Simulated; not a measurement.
# BaO2 (I4/mmm): further runs

One crystal, BaO2, is run at these levels: PBE; tasks: single point.

Program: an electronic-structure code. These are calculated values, not measurements. Logs are shortened: lines on timing, memory, paths and dates and some standing lists are left out, and cuts for length are marked.

### Step 1. Starting point

Symmetry: I4/mmm, No. 139, tetragonal system. Conventional cell: a = 3.802 Å, b = 3.802 Å, c = 6.779 Å, α = 90.00°, β = 90.00°, γ = 90.00°. Ba (site symmetry 4/mmm) is surrounded by 10 O at 2.65 to 2.79 Å. O (site symmetry 4mm) is surrounded by 1 O at 1.48 Å.

### Step 2. Single point, PBE

input.yaml

```yaml
crystal:
  lattice:
    - [-1.9008, 1.9008, 3.3893]
    - [1.9008, -1.9008, 3.3893]
    - [1.9008, 1.9008, -3.3893]
  atoms:
    - { symbol: Ba, position: [0.0, 0.0, 0.0] }
    - { symbol: O, position: [0.6093, 0.6093, 0.0] }
    - { symbol: O, position: [0.3907, 0.3907, 0.0] }
hamiltonian:
  xc: pbe
  pseudopotentials: { kind: paw }
kpoints:
  mp_grid: { grid: [10, 10, 10] }
scf:
  occupations: { method: gaussian, width: 0.024 }
output:
  forces: true
  stress: true
  eigenvalues: true
```

Potentials or basis: built-in PAW.

Launch:

```
dft run input.yaml --threads 2 --pin off --max-ram 5632MiB --backend cpu --events-out ev --progress --plain --runs-dir out
```

Log:

```text
Warning: RAYON_NUM_THREADS=2 ignored (pool sized by the plan → 2); use --threads N
Engine: dft, x86_64-unknown-linux-gnu
Pseudopotentials: kind: paw
Pseudopotential: Ba, paw, valence charge 10, recommended cutoff 420 eV (normal), Ba.paw
Pseudopotential: O, paw, valence charge 6, recommended cutoff 420 eV (normal), O.paw
Functional definition: PBE
  parameter kappa = 0.804
  parameter beta = 0.06672455060314922
  exchange = pbe_x(kappa = kappa, mu = beta*pi^2/3)
  correlation = pbe_c(beta = beta)
Crystal: 3 atoms, lattice volume = 48.983 Å³
Basis set: ecut = 420 eV, 959 PW (Γ), exchange–correlation on 60×60×60 points (8 copies of the dense FFT grid, shifted against one another)
Bands: 15, of which v1, the nominal top of the filled ones, is band 11 counted from 1 (10 counted from 0)
Symmetry: 16 space group operations
Space group: I4/mmm (ITA 139), of the structure as read, at distance tolerance 3.7e-5 Å
k-points: 102 of 1000
Non-local potential: Ba, projectors of the file, l = 0: 3, l = 1: 2, l = 2: 2, l = 3: 2
Non-local potential: O, projectors of the file, l = 0: 2, l = 1: 2, l = 2: 1
PAW form: soft (Blöchl's): semilocal exchange-correlation on the pseudo side does not see the compensation charge
PAW one-centre angular grid: Ba, 194 points (default); XC on 64 Gauss nodes
PAW one-centre angular grid: O, 110 points (default); XC on 64 Gauss nodes
Initial density: superposition of atomic densities (neutral atoms: chi_scale 0, normalization atom), corrected by the library's trained network
Initial wavefunctions: pseudopotential atomic-orbital guess
Functional: x = pbe(κ = 0.804, μ = 0.2195149727645171), c = pbe(β = 0.06672455060314922)
SCF iter   1: F=—  HF=-7085.103643 eV  |F-HF|=—  |Δ(HF+E_count)|=         —  Δρ=2.65e-3  dr2=1.88e-3  ethr=1.77e-3  ⟨swp⟩=8.2  Hψ=11379  notcnv=0
preconditioner: auto → none  [insulator: Δε(μ)=2.246 eV  Ē_g=13.994 eV  σ=0.024 eV  W_gap=1.00  n_scr=14 (ndim 8)  ℏωp=23.7 eV  f_vac=0.009  D(μ)=0.00/eV (n_scr^D=0)  ε∞_Penn≈3.9]
SCF iter   2: F=—  HF=-7085.104834 eV  |F-HF|=—  |Δ(HF+E_count)|=   1.19e-3  Δρ=1.43e-3  dr2=6.35e-4  ethr=8.52e-6  ⟨swp⟩=2.6  Hψ=3578  notcnv=0
SCF iter   3: F=—  HF=-7085.105451 eV  |F-HF|=—  |Δ(HF+E_count)|=   6.16e-4  Δρ=9.70e-4  dr2=3.87e-4  ethr=2.89e-6  ⟨swp⟩=2.0  Hψ=2946  notcnv=0
SCF iter   4: F=—  HF=-7085.105354 eV  |F-HF|=—  |Δ(HF+E_count)|=   9.67e-5  Δρ=2.59e-4  dr2=2.25e-5  ethr=1.76e-6  ⟨swp⟩=2.0  Hψ=1984  notcnv=0
SCF iter   5: F=—  HF=-7085.105335 eV  |F-HF|=—  |Δ(HF+E_count)|=   1.92e-5  Δρ=5.83e-5  dr2=1.79e-6  ethr=1.02e-7  ⟨swp⟩=2.2  Hψ=2499  notcnv=0
SCF iter   6: F=—  HF=-7085.105335 eV  |F-HF|=—  |Δ(HF+E_count)|=   2.46e-7  Δρ=1.93e-5  dr2=2.34e-7  ethr=8.14e-9  ⟨swp⟩=2.1  Hψ=2053  notcnv=0
SCF iter   7: F=-7085.105334 eV  HF=-7085.105335 eV  |F-HF|=1.97e-8  |Δ(HF+E_count)|=   3.73e-8  Δρ=6.54e-6  dr2=2.54e-8  ethr=4.55e-10  ⟨swp⟩=4.9  Hψ=6737  notcnv=0
SCF 1 converged in 7 iterations: F = -7085.105334 eV  dr2 = 2.54e-8
SCF converged after 7 iterations
Free energy (F): -7085.105334 eV
Harris-Foulkes:  -7085.105335 eV  (|F-HF|=1.97e-8)
Internal energy: -7085.105334 eV  (E = F + TS)
E sigma→0 (E₀):  -7085.105334 eV
Fermi energy:    9.923983 eV
--- Per-component energies (eV) ---
  E_band       = -26.027024
  E_kinetic    = 519.169381
  E_local      = -955.252057  (includes V_loc(G=0)·N_el)
  E_nonlocal   = 153.477053
  E_hartree    = 344.129778
  E_xc         = -317.234153
  E_vxc        = -325.987865  (∫ρ·V_xc dr)
  E_paw        = -5540.746955  (= ΣΔE_a)
  E_vpaw       = -105.702735  (= ΣTr[D̂ρ^β])
  E_aug_tail   = 0.004807  (compensation charges beyond the density's cutoff)
  E_ewald      = -1288.653188
  E_smearing   = -0.000000  (= −TS)
  E_closure    = 0.000000  (closes the sum)
  Σ components = -7085.105334   (vs F -7085.105334, Δ=0.00e0)
--- Forces (eV/Å), atoms counted from 1 ---
  atom   1  Ba     0.00000000     0.00000000    -0.00000000
  atom   2  O     -0.00000000    -0.00000000     0.07244526
  atom   3  O     -0.00000000     0.00000000    -0.07244526
  max |Σ_I F_I| component: 2.78e-17 eV/Å
--- Stress (GPa, compression-positive) ---
        2.520249       0.000000       0.000000
        0.000000       2.520249      -0.000000
        0.000000       0.000000       3.707363
  P = ⅓ Tr σ = 2.9160 GPa (29.160 kbar)
--- Band table (eV; the first three rows and the last of 102) ---
  k-point 0: bands = ["-17.3910", "-11.8571", "-5.5879", "-2.0935", "-2.0878", "-2.0878", "2.4968", "5.2683", "5.2683", "7.6314", "7.6314", "12.2212", "13.5611", "13.9341", "16.1703"]
  k-point 1: bands = ["-17.3485", "-11.9175", "-5.6196", "-2.1846", "-2.0905", "-2.0092", "2.5451", "4.8378", "5.2889", "7.5099", "7.8319", "12.6535", "13.9030", "14.0881", "15.8369"]
  k-point 2: bands = ["-17.2406", "-12.0414", "-5.7120", "-2.4276", "-2.0499", "-2.0288", "2.6795", "4.2927", "5.3629", "7.2109", "8.2731", "13.8221", "13.8393", "14.9365", "15.4829"]
  k-point 101: bands = ["-17.1936", "-11.9867", "-6.7497", "-2.3601", "-2.3601", "-1.3696", "3.4629", "5.2973", "5.2973", "8.7915", "8.7915", "11.0563", "13.1496", "14.8498", "16.8975"]
```

Wall time 8.1 s (2 threads of Intel Xeon at 2.50GHz (Skylake/Cascade Lake), shared host); peak memory 0.39 GiB.

Results:

```
Free energy            : -7085.1053 eV
Pressure               : 2.9 GPa
Largest force          : 0.072 eV/Å
Band gap on the k mesh : 2.26 eV, direct
```

Forces on the atoms (eV/Å):
```
Ba   0.000  0.000  0.000
O    0.000  0.000  0.072
O    0.000  0.000 -0.072
```

Caveat: the pressure holds a Pulay correction of +0.5 GPa for the finite cutoff; spin-orbit coupling is left out, which moves the levels of the heavy elements.

### Step 3. Single point, PBE

input.yaml: that of step 2 with these lines changed.

```diff
@@ -15,3 +15,3 @@
 scf:
-  occupations: { method: gaussian, width: 0.024 }
+  occupations: { method: gaussian, width: 0.025 }
 output:
@@ -20 +20,5 @@
   eigenvalues: true
+  write_density: true
+  write_potential: true
+  elf: true
+  volumetric_format: npy
```

Potentials or basis: built-in PAW.

Launch:

```
dft run input.yaml --threads 2 --pin off --max-ram 5632MiB --backend cpu --events-out ev --progress --plain --runs-dir out
```

Log:

```text
Warning: RAYON_NUM_THREADS=2 ignored (pool sized by the plan → 2); use --threads N
Engine: dft, x86_64-unknown-linux-gnu
Pseudopotentials: kind: paw
Pseudopotential: Ba, paw, valence charge 10, recommended cutoff 420 eV (normal), Ba.paw
Pseudopotential: O, paw, valence charge 6, recommended cutoff 420 eV (normal), O.paw
Functional definition: PBE
  parameter kappa = 0.804
  parameter beta = 0.06672455060314922
  exchange = pbe_x(kappa = kappa, mu = beta*pi^2/3)
  correlation = pbe_c(beta = beta)
Crystal: 3 atoms, lattice volume = 48.983 Å³
Basis set: ecut = 420 eV, 959 PW (Γ), exchange–correlation on 60×60×60 points (8 copies of the dense FFT grid, shifted against one another)
Bands: 15, of which v1, the nominal top of the filled ones, is band 11 counted from 1 (10 counted from 0)
Symmetry: 16 space group operations
Space group: I4/mmm (ITA 139), of the structure as read, at distance tolerance 3.7e-5 Å
k-points: 102 of 1000
Non-local potential: Ba, projectors of the file, l = 0: 3, l = 1: 2, l = 2: 2, l = 3: 2
Non-local potential: O, projectors of the file, l = 0: 2, l = 1: 2, l = 2: 1
PAW form: soft (Blöchl's): semilocal exchange-correlation on the pseudo side does not see the compensation charge
PAW one-centre angular grid: Ba, 194 points (default); XC on 64 Gauss nodes
PAW one-centre angular grid: O, 110 points (default); XC on 64 Gauss nodes
Initial density: superposition of atomic densities (neutral atoms: chi_scale 0, normalization atom), corrected by the library's trained network
Initial wavefunctions: pseudopotential atomic-orbital guess
Functional: x = pbe(κ = 0.804, μ = 0.2195149727645171), c = pbe(β = 0.06672455060314922)
SCF iter   1: F=—  HF=-7085.103644 eV  |F-HF|=—  |Δ(HF+E_count)|=         —  Δρ=2.65e-3  dr2=1.88e-3  ethr=1.77e-3  ⟨swp⟩=8.2  Hψ=11368  notcnv=0
preconditioner: auto → none  [insulator: Δε(μ)=2.246 eV  Ē_g=13.994 eV  σ=0.025 eV  W_gap=1.00  n_scr=14 (ndim 8)  ℏωp=23.7 eV  f_vac=0.009  D(μ)=0.00/eV (n_scr^D=0)  ε∞_Penn≈3.9]
SCF iter   2: F=—  HF=-7085.104834 eV  |F-HF|=—  |Δ(HF+E_count)|=   1.19e-3  Δρ=1.43e-3  dr2=6.35e-4  ethr=8.52e-6  ⟨swp⟩=2.6  Hψ=3583  notcnv=0
SCF iter   3: F=—  HF=-7085.105451 eV  |F-HF|=—  |Δ(HF+E_count)|=   6.17e-4  Δρ=9.69e-4  dr2=3.86e-4  ethr=2.89e-6  ⟨swp⟩=2.0  Hψ=2942  notcnv=0
SCF iter   4: F=—  HF=-7085.105354 eV  |F-HF|=—  |Δ(HF+E_count)|=   9.64e-5  Δρ=2.59e-4  dr2=2.25e-5  ethr=1.76e-6  ⟨swp⟩=2.0  Hψ=1982  notcnv=0
SCF iter   5: F=—  HF=-7085.105335 eV  |F-HF|=—  |Δ(HF+E_count)|=   1.95e-5  Δρ=5.84e-5  dr2=1.79e-6  ethr=1.02e-7  ⟨swp⟩=2.2  Hψ=2499  notcnv=0
SCF iter   6: F=—  HF=-7085.105335 eV  |F-HF|=—  |Δ(HF+E_count)|=   2.47e-7  Δρ=1.93e-5  dr2=2.35e-7  ethr=8.16e-9  ⟨swp⟩=2.1  Hψ=2053  notcnv=0
SCF iter   7: F=-7085.105334 eV  HF=-7085.105335 eV  |F-HF|=1.97e-8  |Δ(HF+E_count)|=   3.74e-8  Δρ=6.55e-6  dr2=2.55e-8  ethr=4.55e-10  ⟨swp⟩=8.7  Hψ=10609  notcnv=0
SCF 1 converged in 7 iterations: F = -7085.105334 eV  dr2 = 2.55e-8
SCF converged after 7 iterations
Free energy (F): -7085.105334 eV
Harris-Foulkes:  -7085.105335 eV  (|F-HF|=1.97e-8)
Internal energy: -7085.105334 eV  (E = F + TS)
E sigma→0 (E₀):  -7085.105334 eV
Fermi energy:    9.923990 eV
--- Per-component energies (eV) ---
  E_band       = -26.027023
  E_kinetic    = 519.169380
  E_local      = -955.252053  (includes V_loc(G=0)·N_el)
  E_nonlocal   = 153.477053
  E_hartree    = 344.129776
  E_xc         = -317.234153
  E_vxc        = -325.987865  (∫ρ·V_xc dr)
  E_paw        = -5540.746955  (= ΣΔE_a)
  E_vpaw       = -105.702735  (= ΣTr[D̂ρ^β])
  E_aug_tail   = 0.004807  (compensation charges beyond the density's cutoff)
  E_ewald      = -1288.653188
  E_smearing   = -0.000000  (= −TS)
  E_closure    = -0.000000  (closes the sum)
  Σ components = -7085.105334   (vs F -7085.105334, Δ=0.00e0)
--- Forces (eV/Å), atoms counted from 1 ---
  atom   1  Ba     0.00000000     0.00000000    -0.00000000
  atom   2  O      0.00000000    -0.00000000     0.07244538
  atom   3  O      0.00000000     0.00000000    -0.07244538
  max |Σ_I F_I| component: 1.39e-17 eV/Å
--- Stress (GPa, compression-positive) ---
        2.520248       0.000000       0.000000
        0.000000       2.520248      -0.000000
        0.000000      -0.000000       3.707363
  P = ⅓ Tr σ = 2.9160 GPa (29.160 kbar)
--- Band table (eV; the first three rows and the last of 102) ---
  k-point 0: bands = ["-17.3910", "-11.8571", "-5.5879", "-2.0935", "-2.0878", "-2.0878", "2.4968", "5.2683", "5.2683", "7.6314", "7.6314", "12.2212", "13.5611", "13.9341", "16.1703"]
  k-point 1: bands = ["-17.3485", "-11.9175", "-5.6196", "-2.1846", "-2.0905", "-2.0092", "2.5451", "4.8378", "5.2889", "7.5099", "7.8319", "12.6535", "13.9030", "14.0881", "15.8369"]
  k-point 2: bands = ["-17.2406", "-12.0414", "-5.7120", "-2.4276", "-2.0499", "-2.0288", "2.6795", "4.2927", "5.3629", "7.2109", "8.2731", "13.8221", "13.8393", "14.9365", "15.4829"]
  k-point 101: bands = ["-17.1936", "-11.9867", "-6.7497", "-2.3601", "-2.3601", "-1.3696", "3.4629", "5.2973", "5.2973", "8.7915", "8.7915", "11.0563", "13.1496", "14.8498", "16.8975"]
```

v_z.tsv:

```text
# z_ang	v_es[eV]	v_tot[eV]
# format = dft-planar-average/11
# xc	pbe
# density_cutoff_ev	1680
# datasets	Ba=:simpson_from_first_knot:soft	O=:simpson_from_first_knot:soft
# lattice	-1.900800000	1.900800000	3.389300000
# lattice	1.900800000	-1.900800000	3.389300000
# lattice	1.900800000	1.900800000	-3.389300000
# sites	3
# site	56	0.000000000	0.000000000	0.000000000
# site	8	0.000000000	0.000000000	4.130200980
# site	8	0.000000000	0.000000000	2.648399020
0.000000	-3.567797e0	-1.732637e1
0.144197	-3.309134e0	-1.700119e1
0.288394	-2.560145e0	-1.604611e1
0.432590	-1.407955e0	-1.454462e1
0.576787	3.015057e-2	-1.262509e1
0.720984	1.669669e0	-1.038255e1
[... 22 lines left out ...]
4.037509	-2.560145e0	-1.604611e1
4.181706	-3.309134e0	-1.700119e1
```

It took 11 s on 2 threads of Intel Xeon at 2.50GHz (Skylake/Cascade Lake), shared host; peak memory 0.39 GiB.

What came out:

```yaml
Free_energy: -7085.1053 eV
Pressure: 2.9 GPa
Largest_force: 0.072 eV/Å
Band_gap_on_the_k_mesh: 2.26 eV, direct
```

Forces in eV/Å, atoms in the order of the input:
```
Ba   0.000  0.000  0.000
O    0.000  0.000  0.072
O    0.000  0.000 -0.072
```

Caveat: the pressure holds a Pulay correction of +0.5 GPa for the finite cutoff; spin-orbit coupling is left out, which moves the levels of the heavy elements.

(Part 1 of 2 ends here.)
